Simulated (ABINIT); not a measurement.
Li2O, 3 atoms in the cell. The structure is cubic, space group Fm-3m (No. 225). The conventional cell has a = 4.654 Å, b = 4.654 Å, c = 4.654 Å, α = 90.00°, β = 90.00°, γ = 90.00°. O (site symmetry m-3m) is surrounded by 8 Li at 2.02 Å. Around Li (site symmetry -43m) lie 4 O at 2.02 Å. The cell comes from a database or a generator and needn't be the stable form of this composition.

- Program: ABINIT 10.8.3 (patched build)
- Task: relaxation of cell and atoms
- Functional: PBE
- Potentials or basis: JTH PAW PBE v2.0
- Cutoff: 626 eV
- k mesh: 10 × 10 × 10
- Occupations: fermi-dirac, width 0.05 eV
- Spin: no spin polarisation
- Target pressure: 30 GPa
- Cell freedom (optcell): 2
- Cutoff smearing ecutsm (Ha): 0.5
- Optimiser (ionmov): 2
- Force stop (Ha/bohr): 5e-05
- Fine-grid cutoff: 1224.51 eV

Potentials or basis: JTH PAW PBE v2.0.

Command:

```bash
$ abinit run.abi > log 2>&1
```

Hardware: 1 thread of Arm Neoverse V2, on a shared host.

How long does it take, and how much memory?

Run time: 64 s on 1 thread of Arm Neoverse V2, with other jobs on the host, peak memory 0.11 GiB. Counts: scf iterations 49, mpi ranks 1, k points 47, bands 10, plane waves 1147, ion steps 5.
